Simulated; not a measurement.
Input and command of a calculation (plane waves; scalar-relativistic PAW potentials unless the input names others):

```yaml
crystal:
  lattice:
    - [2.7039076284, -2.6770233778, 0.0]
    - [2.7039076284, 2.6770233778, 0.0]
    - [0.0, 0.0, 9.494820014]
  atoms:
    - { symbol: Sn, position: [0.9991897041, 0.0008102959, 0.9998622097] }
    - { symbol: Sn, position: [0.0008102959, 0.9991897041, 0.4998622097] }
    - { symbol: Sn, position: [0.5008102959, 0.4991897041, 0.2571377902] }
    - { symbol: Sn, position: [0.4991897041, 0.5008102959, 0.7571377902] }
    - { symbol: O, position: [0.0007797023, 0.4992202976, 0.3785] }
    - { symbol: O, position: [0.9992202976, 0.5007797024, 0.8785] }
    - { symbol: O, position: [0.5007797024, 0.9992202976, 0.3785] }
    - { symbol: O, position: [0.4992202976, 0.0007797023, 0.8785] }
basis:
  ecutwfc: 420
kpoints:
  mp_grid: { grid: [10, 10, 4] }
hamiltonian:
  xc: pbesol
  pseudopotentials: { kind: nc }
scf:
  occupations: { method: gaussian, width: 0.15 }
  max_iter: 80
output:
  forces: true
  eigenvalues: true
  stress: true
magnetization:
  spin_polarized: true
  spin_orbit: true
```

```bash
dft run input.yaml --threads 2 --pin off --max-ram 5120MiB --backend cpu --events-out ev --progress --plain --runs-dir out
```

Will this input run?

The program refuses it, because of spin-orbit coupling on scalar files and without noncollinear: true (magnetization: not typed → {"spin_polarized": true, "spin_orbit": true}; hamiltonian.pseudopotentials: not typed → {"kind": "nc"}). Without those keys it is accepted.

Abridged log:
```
Error: 2 input errors — fix all and re-run
  1. inconsistent input (magnetization.spin_orbit, magnetization.noncollinear): true requires noncollinear: true — spin–orbit coupling acts on 2-spinor wavefunctions; set both flags
  2. inconsistent input (magnetization.spin_orbit, hamiltonian.pseudopotentials.kind): true requires a fully-relativistic hamiltonian.pseudopotentials.kind (nc_fr or paw_fr), or kind: all_electron without datasets and paw, which then solves Dirac's equation on LAPW. paw_fr resolves this project's PAW files (source: dft) by j as it reads them
```